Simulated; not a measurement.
Input and command of a plane-wave DFT calculation:

```yaml
crystal:
  lattice:
    - [-3.6813530141, 3.6813530141, 2.8524731554]
    - [3.6813530141, -3.6813530141, 2.8524731554]
    - [3.6813530141, 3.6813530141, -2.8524731554]
  atoms:
    - { symbol: Na, position: [0.1725953589, 0.6725953589, 0.8451907179] }
    - { symbol: Na, position: [0.6725953589, 0.8274046411, 0.5] }
    - { symbol: Na, position: [0.8274046411, 0.3274046411, 0.1548092821] }
    - { symbol: Na, position: [0.3274046411, 0.1725953589, 0.5] }
    - { symbol: Au, position: [0.75, 0.75, 0.0] }
    - { symbol: Au, position: [0.25, 0.25, 0.0] }
basis:
  ecutwfc: 420
kpoints:
  mp_grid: { grid: [8, 8, 8] }
  band_path:
    path:
      - [[0.0, 0.0, 0.0], [0.0, 0.0, 0.5], [-0.5, 0.5, 0.5], [0.0, 0.0, 0.0], [0.40009569, 0.40009569, -0.40009569]]
      - [[-0.40009569, 0.59990431, 0.40009569], [-0.5, 0.5, 0.5]]
      - [[0.0, 0.0, 0.5], [0.25, 0.25, 0.25], [0.0, 0.5, 0.0], [0.0, 0.0, 0.0]]
    npoints: 10
hamiltonian:
  xc: pbe
scf:
  occupations: { method: gaussian, width: 0.1 }
output:
  forces: true
  stress: true
  eigenvalues: true
  populations: true
  dos: { projected: true, de: 0.02 }
  bader: false
  write_density: true
  write_potential: true
  elf: true
  volumetric_format: npy
magnetization:
  noncollinear: true
  spin_orbit: true
```

```bash
dft run input.yaml --threads 1 --pin off --max-ram 2560MiB --backend cpu --events-out ev --progress --plain --runs-dir out
```

Processor: AMD EPYC 9R45 96-Core Processor (Zen 5), 1 thread, on a host shared with other jobs.

Q: Estimate time, memory and problem size.

A: About 110 s on 1 thread of AMD EPYC 9R45 96-Core Processor (Zen 5), on a shared host, peak memory 1.8 GiB. It solves 90 bands at 59 k points (the mesh reduced by the symmetry that the task leaves, which can be less than the crystal's) with about 3017 plane waves, in 12 SCF iterations.
